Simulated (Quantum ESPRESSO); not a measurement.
Crystal: TiGa.

```xyz
2
Lattice="2.7960 0.0000 0.0000 0.0000 2.7960 0.0000 0.0000 0.0000 3.9529" Properties=species:S:1:pos:R:3 pbc="T T T"
Ga    0.0000    0.0000    0.0000
Ti    1.3980    1.3980    1.9764
```

The cell comes from a database or a generator and needn't be the stable form of this composition.

| Item | Value |
| --- | --- |
| Program | Quantum ESPRESSO 7.5 |
| Task | single point |
| Functional | PBE |
| Potentials or basis | SSSP 1.3 efficiency PBE |
| Cutoff | 952 eV |
| Density cutoff | 7619 eV |
| k mesh | 9 × 9 × 7 |
| Occupations | fermi-dirac, width 0.05 eV |
| Spin | no spin polarisation |

On this cell: pressure 2.2 GPa; largest force under 0.003 eV/Å; band gap on the k mesh none (metal or under the smearing width).

The same run follows on a disturbed copy (atoms moved at random, drawn with an rms of 0.05 Å):

```
Ga Ti
1.0
     2.79596    0.00000    0.00000
     0.00000    2.79596    0.00000
     0.00000    0.00000    3.95289
Ga Ti
1 1
Direct
  0.99424 0.00648 0.99819
  0.50032 0.51625 0.50440
```

Q: What does the disturbed cell give?

A: The energy (extrapolated to zero smearing) moves by +2.2 meV/atom; pressure 2.2 GPa; largest force 0.224 eV/Å; band gap on the k mesh none (metal or under the smearing width).

Forces on the atoms (eV/Å):
```
Ga   0.070  0.112  0.181
Ti  -0.070 -0.112 -0.181
```

Stress tensor (GPa, compression positive):
```
2.21 0.01 0.04
0.01 2.20 0.06
0.04 0.06 2.32
```

Run times: of two timed runs behind this (PBE single point; inputs of 2 atoms), the shorter took 2.1 min of wall time and the longer 6 min, on one thread of Arm Neoverse V1. Launch command: `OMP_NUM_THREADS=1 pw.x -in pw.in > pw.out`. The hosts were shared with other jobs.
